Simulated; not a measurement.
# What is wrong with this input? (FeCo3)

Intended: FeCo3, r2SCAN, plane waves and PAW. The input:

```yaml
crystal:
  lattice:
    - [1.3049557738, 0.0, 0.0]
    - [0.0, 1.3049557738, 0.0]
    - [0.0, 0.0, 3.7378200432]
  atoms:
    - { symbol: Fe, position: [0.0, 0.0, 0.0], spin: 3.1 }
    - { symbol: Co, position: [0.5, 0.5, 0.745404], spin: 2.09 }
    - { symbol: Co, position: [0.0, 0.0, 0.5], spin: 2.12 }
    - { symbol: Co, position: [0.5, 0.5, 0.254596], spin: 2.09 }
basis:
  ecutwfc: 500
kpoints:
  mp_grid: { grid: [16, 16, 6] }
hamiltonian:
  xc: r2scan
scf:
  occupations: { method: gaussian, width: 0.1 }
  max_iter: 65
output:
  forces: true
  stress: true
  eigenvalues: true
  populations: true
magnetization:
  spin_polarized: true
```

Command:

```bash
dft run input.yaml --threads 1 --pin off --max-ram 2560MiB --backend cpu --events-out ev --progress --plain --runs-dir out
```

From the log (HF is the Harris–Foulkes energy, dr2 the density residual in eV):

```text
Pseudopotential: Fe, paw, valence charge 16, recommended cutoff 500 eV (meta_gga)
Pseudopotential: Co, paw, valence charge 17, recommended cutoff 500 eV (meta_gga)
Crystal: 4 atoms, lattice volume = 6.365 Å³
Basis set: ecut = 500 eV, 177 PW (Γ), exchange–correlation on 40×40×120 points (64 copies of the dense FFT grid, shifted against one another)
Bands: 46, of which v1, the nominal top of the filled ones, is band 34 counted from 1 (33 counted from 0)
Symmetry: 16 space group operations
Space group: P4/mmm (ITA 123), of the structure as read, at distance tolerance 1.9e-5 Å
k-points: 180 of 1536
PAW frozen core: Fe, regenerated for the run's functional (the file was generated under x = pbe(κ = 0.804, μ = 0.2195), c = pbe(β = 0.0667))
PAW frozen core: Co, regenerated for the run's functional (the file was generated under x = pbe(κ = 0.804, μ = 0.2195), c = pbe(β = 0.0667))
Initial density: superposition of atomic densities
Starting moments: Σ|m| = 9.4 μB on 4 of 4 sites
SCF iter   1: HF=-18152.857133 eV  Δρ=1.86e0 (↑1.08e0 ↓1.86e0) dr2=1.13e2  dr2_τ=2.48e0  dr2_m=3.13e1  M=1.840 μB ∫|m|=1.840 μB
SCF iter   2: HF=-18502.539800 eV  Δρ=1.24e0 (↑7.03e-1 ↓1.24e0) dr2=4.66e1  dr2_τ=7.46e-1  dr2_m=1.50e1  M=1.400 μB ∫|m|=1.400 μB  κ⁻¹=1.0e0(r=1)
SCF iter   3: HF=-19127.116309 eV  Δρ=2.00e-1 (↑1.25e-1 ↓2.00e-1) dr2=3.50e0  dr2_τ=6.06e-2  dr2_m=3.14e-1  M=0.654 μB ∫|m|=0.654 μB  κ⁻¹=6.0e-2(r=2)
SCF iter   4: HF=-19245.741103 eV  Δρ=1.00e-1 (↑1.00e-1 ↓9.58e-2) dr2=5.60e-1  dr2_τ=5.76e-2  dr2_m=1.81e-3  M=0.503 μB ∫|m|=0.503 μB  κ⁻¹=1.6e-2(r=3)
   ...
SCF iter  21: HF=-19418.041852 eV  Δρ=7.06e-6 (↑7.06e-6 ↓6.96e-6) dr2=4.93e-9  dr2_τ=1.52e-10  dr2_m=1.69e-12  M=0.000 μB ∫|m|=0.000 μB  κ⁻¹=3.1e-6(r=8)
SCF iter  22: HF=-19418.041852 eV  Δρ=3.64e-6 (↑3.52e-6 ↓3.64e-6) dr2=1.82e-9  dr2_τ=1.86e-11  dr2_m=1.04e-12  M=0.000 μB ∫|m|=0.000 μB  κ⁻¹=8.1e-7(r=8)
SCF iter  23: F=-19418.041852 eV  HF=-19418.041852 eV  Δρ=5.20e-6 (↑5.09e-6 ↓5.20e-6) dr2=4.05e-9  dr2_τ=2.52e-11  dr2_m=6.75e-13  M=0.000 μB ∫|m|=0.000 μB
Error: refused after 23 iterations: one_centre_occupation = 2.24e0 (threshold 2.00e0); read on the Co atom at site 2 (counted from 0), in its partial waves of l = 1. The loop had accepted its state. The figure is how many electrons the atom's PAW partial-wave expansion lays in one spin orbital inside its sphere …
```

Problem. Name the fault and the cure.

Solution. The fault is lattice vectors converted from bohr twice. Every length is 0.529 of its true value, so the cell is crushed to 15 % of its volume. The cure is the vectors in angstrom.

Fix (which also takes the iteration limit of the reference run):

```diff
 crystal:
   lattice:
-    - [1.3049557738, 0.0, 0.0]
-    - [0.0, 1.3049557738, 0.0]
-    - [0.0, 0.0, 3.7378200432]
+    - [2.46601, 0.0, 0.0]
+    - [0.0, 2.46601, 0.0]
+    - [0.0, 0.0, 7.063459]
   atoms:
-    - { symbol: Fe, position: [0.0, 0.0, 0.0], spin: 3.1 }
-    - { symbol: Co, position: [0.5, 0.5, 0.745404], spin: 2.09 }
-    - { symbol: Co, position: [0.0, 0.0, 0.5], spin: 2.12 }
-    - { symbol: Co, position: [0.5, 0.5, 0.254596], spin: 2.09 }
+    - { symbol: Fe, position: [0.0, 0.0, 0.0], spin: 3.07 }
+    - { symbol: Co, position: [0.5, 0.5, 0.745404], spin: 2.07 }
+    - { symbol: Co, position: [0.0, 0.0, 0.5], spin: 2.1 }
+    - { symbol: Co, position: [0.5, 0.5, 0.254596], spin: 2.07 }
 scf:
-  max_iter: 65
```

The mended run converges, with no gap, a pressure of 6.63 GPa.

The mended run took 9 min on 1 thread of Intel(R) Xeon(R) Processor @ 2.50GHz (Skylake/Cascade Lake), with other jobs on the host, peak memory 1.2 GiB.